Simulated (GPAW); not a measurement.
**ZnNi3C in GPAW: convergence with smearing width (eV)**

The system is ZnNi3C.

```
Zn Ni C
1.0
     3.76625    0.00000    0.00000
     0.00000    3.76625    0.00000
     0.00000    0.00000    3.76625
Zn Ni C
1 3 1
Cartesian
  0.0000 0.0000 0.0000
  1.8831 0.0000 1.8831
  1.8831 1.8831 0.0000
  0.0000 1.8831 1.8831
  1.8831 1.8831 1.8831
```

The cell comes from a database or a generator and needn't be the stable form of this composition.

| Item | Value |
| --- | --- |
| Program | GPAW 26.7.0 |
| Task | convergence study |
| Functional | LDA |
| Potentials or basis | the program's PAW data sets (release 1.2.1) made for this functional |
| Cutoff | 800 eV |
| Basis | pw |
| k mesh | 5 × 5 × 5 |
| Occupations | gaussian, width 0.5 eV |
| Spin | collinear spin, ferromagnetic start |
| Starting moments | [0.0, 1.0, 1.0, 1.0, 0.0] μB |

These are the settings of the first run; the series varies smearing width (eV), with any setting tied to it.

Hardware: 1 thread of Intel(R) Xeon(R) Platinum 8375C CPU @ 2.90GHz (Ice Lake), with other jobs on the host.

**Question.** The values tried are 0.5, 0.3, 0.2, 0.15, 0.1, 0.05, 0.025, 0.01, loosest first. From which on does the energy stay within 1 meV/atom of the tightest run that finished?

**Answer.** From 0.15 on.

| smearing width (eV) | energy less the tightest run, at zero smearing (meV/atom) | pressure (GPa) | largest site moment (μB) | SCF cycles | CPU time (s) | peak memory (GiB) |
| --- | --- | --- | --- | --- | --- | --- |
| 0.5 | -9.61 | -12.23 | 0.00 | 13 | 45 | 0.24 |
| 0.3 | -5.52 | -12.59 | 0.00 | 13 | 46 | 0.24 |
| 0.2 | -2.40 | -12.68 | 0.00 | 14 | 51 | 0.24 |
| 0.15 | -0.98 | -12.73 | 0.00 | 15 | 52 | 0.24 |
| 0.1 | -0.28 | -12.80 | 0.06 | 18 | 63 | 0.24 |
| 0.05 | -0.21 | -12.79 | 0.16 | 15 | 50 | 0.24 |
| 0.025 | -0.06 | -12.79 | 0.18 | 14 | 46 | 0.24 |
| 0.01 | 0.00 | -12.79 | 0.20 | 12 | 40 | 0.23 |

Against the tightest run, the pressure stays within 0.1 GPa from 0.15 on; the largest site moment stays within 0.02 μB from 0.025 on. Narrower smearing needs a denser k mesh, so at a fixed mesh the narrowest width isn't the most accurate. The tightest run that finished is the yardstick and may itself not be fully converged.

Caveat, for the tightest run too: the k mesh is coarse; the stock nickel data set gives pressures a few GPa off other programs.
